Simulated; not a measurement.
Crystal: YbAl2.

```
CELL_PARAMETERS angstrom
0.00000 3.98653 3.98653
3.98653 0.00000 3.98653
3.98653 3.98653 0.00000
ATOMIC_POSITIONS crystal
Yb 0.50000 0.50000 0.50000
Yb 0.75000 0.75000 0.75000
Al 0.12500 0.12500 0.12500
Al 0.62500 0.12500 0.12500
Al 0.12500 0.12500 0.62500
Al 0.12500 0.62500 0.12500
```

The cell is a database's computed one.

```yaml
Program: an electronic-structure code
Task: single point
Functional: PBEsol
Potentials_or_basis: built-in PAW
Cutoff: "420 eV (not typed: the program's choice for these potentials)"
k_mesh: 6 × 6 × 6
Occupations: fermi-dirac, width 0.05 eV
Spin: collinear spin, ferromagnetic start
Starting_moments: "[1.0, 1.0, 0.0, 0.0, 0.0, 0.0] μB"
```

On this cell: pressure -4.3 GPa; largest force zero by symmetry; net moment 0.00 μB per cell; band gap on the k mesh none (metal or under the smearing width).

The same run follows on a disturbed copy (atoms moved at random, drawn with an rms of 0.05 Å):

```
Yb Al
1.0
     0.00000    3.98653    3.98653
     3.98653    0.00000    3.98653
     3.98653    3.98653    0.00000
Yb Al
2 4
Direct
  0.50551 0.49707 0.49370
  0.74775 0.75975 0.74229
  0.13117 0.12462 0.12253
  0.61725 0.13166 0.12574
  0.11733 0.11414 0.63516
  0.12641 0.62454 0.12624
```

Problem. What does the disturbed cell give?

Solution. The energy (extrapolated to zero smearing) moves by +4.3 meV/atom; pressure -4.2 GPa; largest force 0.322 eV/Å; net moment 0.00 μB per cell; band gap on the k mesh none (metal or under the smearing width).

Forces on the atoms (eV/Å):
```
Yb   0.136 -0.012 -0.039
Yb  -0.055  0.133 -0.142
Al   0.022 -0.124 -0.124
Al  -0.116  0.153  0.062
Al  -0.021 -0.114  0.300
Al   0.035 -0.035 -0.057
```

Caveats: spin-orbit coupling is left out, which moves the levels of the heavy elements; without U or exact exchange the f levels are misplaced, which can shift volumes; the PAW data sets come from PBE, with cores solved anew for the run's functional, which leaves a small shift of forces and pressure; the starting moments weren't kept.

Of two timed runs behind this (PBEsol single point; inputs of 6 atoms), the shorter needed 11 s of wall time and the longer 1.9 min, on one thread of Intel Xeon at 2.3 GHz. Launch command: `dft run input.yaml --threads 1 --pin off --max-ram 3584MiB --backend cpu --events-out ev --progress --plain --runs-dir out`. The hosts were shared, and the program was a development build.
